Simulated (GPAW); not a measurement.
TlBr: band structure with LDA

The system is TlBr.

```xyz
2
Lattice="3.9800 0.0000 0.0000 0.0000 3.9800 0.0000 0.0000 0.0000 3.9800" Properties=species:S:1:pos:R:3 pbc="T T T"
Tl    0.0000    0.0000    0.0000
Br    1.9900    1.9900    1.9900
```

```json
{"Program": "GPAW 26.7.0", "Task": "band structure", "Functional": "LDA", "Potentials or basis": "the program's PAW data sets (release 1.2.1) made for this functional", "Cutoff": "600 eV", "Basis": "pw", "k mesh": "6 × 6 × 6", "Occupations": "fermi-dirac, width 0.05 eV", "Spin": "spin-orbit coupling, no magnetisation", "Maxiter": "150", "Band path": "GXMGRX,MR", "Band points": "80", "spin axis theta (degrees)": "90", "spin axis phi (degrees)": "45", "Soc after scf": "second variation"}
```

```yaml
Pressure: -2.8 GPa
Band_gap_on_the_k_mesh: 0.89 eV, indirect (least direct gap 1.40 eV)
Band_gap_along_the_path: 0.83 eV, indirect (least direct gap 1.35 eV)
```

Levels at the corners of the path, in eV from the valence-band top:
```csv
point,band 18,band 19,band 20,band 21,band 22,band 23
Γ,-1.16,-1.16,-1.16,5.14,5.14,6.82
X,-0.64,0.00,0.00,1.35,1.35,4.88
M,-3.04,-0.74,-0.74,3.85,3.85,5.06
Γ,-1.16,-1.16,-1.16,5.14,5.14,6.82
R,-1.84,-1.84,-1.84,0.83,0.83,2.34
X,-0.64,0.00,0.00,1.35,1.35,4.88
M,-3.04,-0.74,-0.74,3.85,3.85,5.06
R,-1.84,-1.84,-1.84,0.83,0.83,2.34
```

Wall time 41 s on 1 thread of Intel(R) Xeon(R) CPU @ 2.60GHz (Ice Lake), with other jobs on the host, peak memory 0.33 GiB.

Caveat: spin-orbit coupling was added after a scalar SCF, so levels and gaps hold it while energy, forces, pressure and moments don't; this program's spin-orbit splittings come out too wide for heavy elements. LDA gaps usually lie below the measured ones, often by a third to a half.
